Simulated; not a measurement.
# GdP (Fm-3m): a series of runs

The runs below take GdP through single point, with PBEsol.

Everything below comes from runs of the program. Logs are shortened: lines on timing, memory, paths and dates and some standing lists are left out, and cuts for length are marked.

### 1 Starting point

It takes space group Fm-3m (No. 225, cubic). Conventional cell: a = 5.740 Å, b = 5.740 Å, c = 5.740 Å, α = 90.00°, β = 90.00°, γ = 90.00°. Around Gd (site symmetry m-3m) lie 6 P at 2.87 Å. P (site symmetry m-3m) is surrounded by 6 Gd at 2.87 Å.

The cell comes from a database or a generator and needn't be the stable form of this composition.

### 2 Single point, PBEsol

File input.yaml:

```yaml
crystal:
  lattice:
    - [0.0, 2.8699375197, 2.8699375197]
    - [2.8699375197, 0.0, 2.8699375197]
    - [2.8699375197, 2.8699375197, 0.0]
  atoms:
    - { symbol: Gd, position: [0.0, 0.0, 0.0] }
    - { symbol: P, position: [0.5, 0.5, 0.5] }
hamiltonian:
  xc: pbesol
  pseudopotentials: { kind: paw }
kpoints:
  mp_grid: { grid: [8, 8, 8] }
scf:
  occupations: { method: fermi_dirac, width: 0.05 }
output:
  forces: true
  stress: true
  eigenvalues: true
```

Potentials or basis: built-in PAW.

On the command line:

```sh
$ dft run input.yaml --threads 2 --pin off --max-ram 5632MiB --backend cpu --events-out ev --progress --plain --runs-dir out
```

Output:

```text
Warning: RAYON_NUM_THREADS=2 ignored (pool sized by the plan → 2); use --threads N
band count auto-derived: 18 (N_el = 23.0; filled up to band 12; 16 by the electrons, moments and atoms)
Engine: dft, aarch64-unknown-linux-gnu
Pseudopotentials: kind: paw
Pseudopotential: Gd, paw, valence charge 18, recommended cutoff 420 eV (normal), Gd.paw
Pseudopotential: P, paw, valence charge 5, recommended cutoff 420 eV (normal), P.paw
Functional definition: PBEsol
  exchange = pbesol_x
  correlation = pbesol_c
Crystal: 2 atoms, lattice volume = 47.277 Å³
Basis set: ecut = 420 eV, 941 PW (Γ), exchange–correlation on 60×60×60 points (8 copies of the dense FFT grid, shifted against one another)
Bands: 18, of which v1, the nominal top of the filled ones, is band 12 counted from 1 (11 counted from 0)
Symmetry: 48 space group operations
Space group: Fm-3m (ITA 225), of the structure as read, at distance tolerance 3.6e-5 Å
k-points: 29 of 512
Non-local potential: Gd, projectors of the file, l = 0: 3, l = 1: 2, l = 2: 2, l = 3: 3
Non-local potential: P, projectors of the file, l = 0: 2, l = 1: 2, l = 2: 2
PAW form: soft (Blöchl's): semilocal exchange-correlation on the pseudo side does not see the compensation charge
PAW frozen core: Gd, regenerated for the run's functional, and the local potential with it (the file was generated under x = pbe(κ = 0.804, μ = 0.2195149727645171), c = pbe(β = 0.06672455060314922))
PAW frozen core: P, regenerated for the run's functional, and the local potential with it (the file was generated under x = pbe(κ = 0.804, μ = 0.2195149727645171), c = pbe(β = 0.06672455060314922))
PAW one-centre angular grid: Gd, 590 points (default); XC on 64 Gauss nodes
PAW one-centre angular grid: P, 110 points (default); XC on 64 Gauss nodes
Initial density: superposition of atomic densities (neutral atoms: chi_scale 0, normalization atom), corrected by the library's trained network
Initial wavefunctions: pseudopotential atomic-orbital guess
Functional: x = pbesol(κ = 0.804, μ = 0.12345679012345678), c = pbesol(β = 0.046)
SCF iter   1: F=—  HF=-9963.632937 eV  |F-HF|=—  |Δ(HF+E_count)|=         —  Δρ=5.37e-3  dr2=2.43e-2  ethr=1.77e-3  ⟨swp⟩=5.9  Hψ=2653  notcnv=0
preconditioner: auto → Kerker (q_TF=auto, 2.420 Å⁻¹)  [metal: Δε(μ)=0.002 eV  Ē_g=8.751 eV  σ=0.050 eV  W_gap=0.01  n_scr=14 (ndim 8)  ℏωp=24.7 eV  f_vac=0.000  D(μ)=46.69/eV (n_scr^D=1916)]
SCF iter   2: F=—  HF=-9963.629394 eV  |F-HF|=—  |Δ(HF+E_count)|=   3.54e-3  Δρ=3.29e-3  dr2=8.80e-3  ethr=1.06e-4  ⟨swp⟩=1.6  Hψ=821  notcnv=0
SCF iter   3: F=—  HF=-9963.629275 eV  |F-HF|=—  |Δ(HF+E_count)|=   1.19e-4  Δρ=4.94e-3  dr2=1.87e-3  ethr=3.83e-5  ⟨swp⟩=2.0  Hψ=667  notcnv=0  defer=1
SCF iter   4: F=—  HF=-9963.627717 eV  |F-HF|=—  |Δ(HF+E_count)|=   1.56e-3  Δρ=5.67e-4  dr2=1.22e-4  ethr=8.12e-6  ⟨swp⟩=1.6  Hψ=573  notcnv=0  defer=1
SCF iter   5: F=—  HF=-9963.627695 eV  |F-HF|=—  |Δ(HF+E_count)|=   2.25e-5  Δρ=2.03e-4  dr2=2.24e-5  ethr=5.30e-7  ⟨swp⟩=2.2  Hψ=790  notcnv=0  defer=1
SCF iter   6: F=—  HF=-9963.627694 eV  |F-HF|=—  |Δ(HF+E_count)|=   3.27e-7  Δρ=9.40e-5  dr2=5.01e-6  ethr=9.74e-8  ⟨swp⟩=1.1  Hψ=524  notcnv=0  defer=1
SCF iter   7: F=—  HF=-9963.627695 eV  |F-HF|=—  |Δ(HF+E_count)|=   2.23e-7  Δρ=1.91e-5  dr2=2.55e-7  ethr=2.18e-8  ⟨swp⟩=1.1  Hψ=527  notcnv=0  defer=1
SCF iter   8: F=-9963.627695 eV  HF=-9963.627695 eV  |F-HF|=1.43e-8  |Δ(HF+E_count)|=   1.37e-8  Δρ=5.52e-6  dr2=1.49e-8  ethr=4.35e-10  ⟨swp⟩=6.0  Hψ=2308  notcnv=0
SCF 1 converged in 8 iterations: F = -9963.627695 eV  dr2 = 1.49e-8
SCF converged after 8 iterations
Free energy (F): -9963.627695 eV
Harris-Foulkes:  -9963.627695 eV  (|F-HF|=1.43e-8)
Internal energy: -9963.278947 eV  (E = F + TS)
E sigma→0 (E₀):  -9963.453321 eV
Entropy (-TS):   -0.348747 eV (-174.374 meV/atom)
Fermi energy:    10.381964 eV
--- Per-component energies (eV) ---
  E_band       = 9.037978
  E_kinetic    = 471.641098
  E_local      = -2281.348441  (includes V_loc(G=0)·N_el)
  E_nonlocal   = 339.135679
  E_hartree    = 953.325595
  E_xc         = -290.866378
  E_vxc        = -310.847355  (∫ρ·V_xc dr)
  E_paw        = -6902.720741  (= ΣΔE_a)
  E_vpaw       = -116.200821  (= ΣTr[D̂ρ^β])
  E_aug_tail   = 0.000003  (compensation charges beyond the density's cutoff)
  E_ewald      = -2253.153029
  E_core_change = 0.707267  (= ΣΔE_core)
  E_smearing   = -0.348747  (= −TS)
  E_closure    = 0.000000  (closes the sum)
  Σ components = -9963.627695   (vs F -9963.627695, Δ=0.00e0)
--- Forces (eV/Å), atoms counted from 1 ---
  atom   1  Gd    -0.00000000     0.00000000    -0.00000000
  atom   2  P      0.00000000    -0.00000000    -0.00000000
  max |Σ_I F_I| component: 1.28e-30 eV/Å
--- Stress (GPa, compression-positive) ---
       -5.520729      -0.000000      -0.000000
       -0.000000      -5.520729      -0.000000
        0.000000      -0.000000      -5.520729
  P = ⅓ Tr σ = -5.5207 GPa (-55.207 kbar)
--- Band table (eV; the first three rows and the last of 29) ---
  k-point 0: bands = ["-31.3274", "-9.1582", "-9.1582", "-9.1582", "0.4213", "9.7008", "9.7008", "9.7008", "10.2835", "10.4244", "10.4244", "10.4244", "11.8628", "11.8628", "11.8628", "12.5888", "12.5888", "12.5888"]
  k-point 1: bands = ["-31.3248", "-9.2186", "-9.1633", "-9.1633", "0.6272", "9.3534", "9.6024", "9.6024", "10.2838", "10.4000", "10.4000", "10.4250", "11.0104", "11.1934", "11.1934", "12.9533", "12.9533", "13.0394"]
  k-point 2: bands = ["-31.3186", "-9.3592", "-9.1755", "-9.1755", "1.1646", "8.2428", "9.2789", "9.2789", "10.2833", "10.3538", "10.3538", "10.4266", "10.5296", "10.6144", "10.6144", "13.4660", "13.7684", "13.7684"]
  k-point 28: bands = ["-31.3040", "-9.3719", "-9.3719", "-9.2982", "1.6559", "8.4111", "8.7681", "8.7681", "10.3109", "10.3109", "10.3506", "10.3506", "10.3802", "10.4091", "10.5224", "14.1046", "14.1046", "15.3223"]
```

Run time: 0.85 s. Hardware: 2 threads of Arm Neoverse V2, shared host; peak memory 0.32 GiB.

Results:

```
Free energy            : -9963.6277 eV
Pressure               : -5.5 GPa
Band gap on the k mesh : none (metal or under the smearing width)
```

Caveat: without U or exact exchange the f levels are misplaced, which can close gaps and shift moments and volumes; the PAW data sets come from PBE, with cores solved anew for the run's functional, which leaves a small shift of forces and pressure.

### 3 Single point, PBEsol, collinear spin, ferromagnetic start

input.yaml: that of step 2 with these lines changed.

```diff
@@ -6,3 +6,3 @@
   atoms:
-    - { symbol: Gd, position: [0.0, 0.0, 0.0] }
+    - { symbol: Gd, position: [0.0, 0.0, 0.0], spin: 7.0 }
     - { symbol: P, position: [0.5, 0.5, 0.5] }
@@ -11,2 +11,4 @@
   pseudopotentials: { kind: paw }
+magnetization:
+  spin_polarized: true
 kpoints:
```

Potentials or basis: built-in PAW.

On the command line:

```sh
$ dft run input.yaml --threads 2 --pin off --max-ram 5632MiB --backend cpu --events-out ev --progress --plain --runs-dir out
```

Run time: 2.3 s. Hardware: 2 threads of Arm Neoverse V2, shared host; peak memory 0.37 GiB.

The run converged. Its results:

```yaml
Free_energy: -9971.2737 eV
Pressure: -3.6 GPa
Band_gap_on_the_k_mesh: none (metal or under the smearing width)
Net_moment: 6.98 μB per cell
Absolute_moment: 7.13 μB per cell
Site_moments: Gd +6.93; P -0.07 μB
```

Levels at points of the mesh, in eV from the Fermi level:
Spin up:
```
             k point  band 12  band 13  band 14  band 15  band 16  band 17  band 18  band 19
  (0.00, 0.00, 0.00)    -3.93     0.75     0.75     0.75     1.33     1.33     1.33     2.12
 (0.00, 0.00, -0.50)    -3.92    -3.90    -2.03    -2.03     4.11     4.11     4.18     4.43
(0.00, -0.50, -0.50)    -3.95    -2.24    -0.61    -0.28    -0.28     3.29     4.42     5.02
```
Spin down:
```tsv
k point	band 5	band 6	band 7	band 8	band 9	band 10	band 11	band 12
(0.00, 0.00, 0.00)	-10.11	-0.22	-0.22	-0.22	1.05	1.28	1.28	1.28
(0.00, 0.00, -0.50)	-8.38	-3.96	-1.84	-1.84	1.01	1.11	1.11	1.21
(0.00, -0.50, -0.50)	-9.22	-1.96	-0.64	-0.64	-0.16	1.16	1.18	1.21
```

Caveat: spin-orbit coupling is left out, which moves the levels of the heavy elements; a cell with one magnetic atom can't hold antiferromagnetic order, which such compounds often take; without U or exact exchange the f levels are misplaced, which can close gaps and shift moments and volumes; the PAW data sets come from PBE, with cores solved anew for the run's functional, which leaves a small shift of forces and pressure.

### 4 Single point, PBEsol, collinear spin, random start

input.yaml: that of step 3 with these lines changed.

```diff
@@ -6,3 +6,3 @@
   atoms:
-    - { symbol: Gd, position: [0.0, 0.0, 0.0], spin: 7.0 }
+    - { symbol: Gd, position: [0.0, 0.0, 0.0], spin: -5.07 }
     - { symbol: P, position: [0.5, 0.5, 0.5] }
```

On the command line:

```sh
$ dft run input.yaml --threads 2 --pin off --max-ram 5632MiB --backend cpu --events-out ev --progress --plain --runs-dir out
```

Wall time 2.3 s (2 threads of Arm Neoverse V2, shared host); peak memory 0.37 GiB.

Results (log left out):

```
Free energy            : -9971.2737 eV
Pressure               : -3.6 GPa
Band gap on the k mesh : none (metal or under the smearing width)
Net moment             : -6.98 μB per cell
Absolute moment        : 7.13 μB per cell
Site moments           : Gd -6.93; P +0.07 μB
```

Levels at points of the mesh, in eV from the Fermi level:
Spin up:
```tsv
k point	band 5	band 6	band 7	band 8	band 9	band 10	band 11	band 12
(0.00, 0.00, 0.00)	-10.11	-0.22	-0.22	-0.22	1.05	1.28	1.28	1.28
(0.00, 0.00, -0.50)	-8.38	-3.96	-1.84	-1.84	1.01	1.11	1.11	1.21
(0.00, -0.50, -0.50)	-9.22	-1.96	-0.64	-0.64	-0.16	1.16	1.18	1.21
```
Spin down:
```
             k point  band 11  band 12  band 13  band 14  band 15  band 16  band 17  band 18  band 19
  (0.00, 0.00, 0.00)    -3.92    -3.92     0.75     0.75     0.75     1.33     1.33     1.33     2.12
 (0.00, 0.00, -0.50)    -3.94    -3.92    -3.90    -2.03    -2.03     4.11     4.11     4.18     4.43
(0.00, -0.50, -0.50)    -3.95    -3.95    -2.24    -0.61    -0.28    -0.28     3.29     4.42     5.02
```

Caveat: spin-orbit coupling is left out, which moves the levels of the heavy elements; a cell with one magnetic atom can't hold antiferromagnetic order, which such compounds often take; without U or exact exchange the f levels are misplaced, which can close gaps and shift moments and volumes; the PAW data sets come from PBE, with cores solved anew for the run's functional, which leaves a small shift of forces and pressure. The state reached can hang on the start; a lower one may exist.

### 5 Single point, PBEsol, collinear spin, ferromagnetic start

input.yaml: that of step 4 with these lines changed.

```diff
@@ -6,3 +6,3 @@
   atoms:
-    - { symbol: Gd, position: [0.0, 0.0, 0.0], spin: -5.07 }
+    - { symbol: Gd, position: [0.0, 0.0, 0.0], spin: 8.5 }
     - { symbol: P, position: [0.5, 0.5, 0.5] }
```

On the command line:

```sh
$ dft run input.yaml --threads 2 --pin off --max-ram 5632MiB --backend cpu --events-out ev --progress --plain --runs-dir out
```

It took 2.5 s on 2 threads of Arm Neoverse V2, shared host; peak memory 0.37 GiB.

Results (log left out):

```
Free energy            : -9971.2737 eV
Pressure               : -3.6 GPa
Band gap on the k mesh : none (metal or under the smearing width)
Net moment             : 6.98 μB per cell
Absolute moment        : 7.13 μB per cell
Site moments           : Gd +6.93; P -0.07 μB
```

Levels at points of the mesh, in eV from the Fermi level:
Spin up:
```
             k point  band 12  band 13  band 14  band 15  band 16  band 17  band 18  band 19
  (0.00, 0.00, 0.00)    -3.93     0.75     0.75     0.75     1.33     1.33     1.33     2.12
 (0.00, 0.00, -0.50)    -3.92    -3.90    -2.03    -2.03     4.11     4.11     4.18     4.43
(0.00, -0.50, -0.50)    -3.95    -2.24    -0.61    -0.28    -0.28     3.29     4.42     5.02
```
Spin down:
| k point | band 6 | band 7 | band 8 | band 9 | band 10 | band 11 |
| --- | --- | --- | --- | --- | --- | --- |
| (0.00, 0.00, 0.00) | -0.22 | -0.22 | -0.22 | 1.05 | 1.28 | 1.28 |
| (0.00, 0.00, -0.50) | -3.96 | -1.84 | -1.84 | 1.01 | 1.11 | 1.11 |
| (0.00, -0.50, -0.50) | -1.96 | -0.64 | -0.64 | -0.16 | 1.16 | 1.18 |

Caveat: spin-orbit coupling is left out, which moves the levels of the heavy elements; a cell with one magnetic atom can't hold antiferromagnetic order, which such compounds often take; without U or exact exchange the f levels are misplaced, which can close gaps and shift moments and volumes; the PAW data sets come from PBE, with cores solved anew for the run's functional, which leaves a small shift of forces and pressure. The state reached can hang on the start; a lower one may exist.

### 6 Overview

```csv
spin,gap on the mesh (eV),pressure (GPa),moment (μB)
off,none,-5.5,-
"collinear, ferromagnetic start",none,-3.6,6.98
"collinear, random start",none,-3.6,6.98
```

Alike in all rows: task single point; level PBEsol; potentials or basis built-in PAW; cell as given; k mesh 8 × 8 × 8; cutoff (eV) 420; smearing fermi-dirac 0.05 eV.

Every run on the cell as given and a fine mesh finds a metal.

Caveats: without U or exact exchange the f levels are misplaced, which can close gaps and shift moments and volumes; the PAW data sets come from PBE, with cores solved anew for the run's functional, which leaves a small shift of forces and pressure; spin-orbit coupling is left out, which moves the levels of the heavy elements (some runs); a cell with one magnetic atom can't hold antiferromagnetic order, which such compounds often take (some runs).

Absolute energies hang on the potentials; compare differences alone.
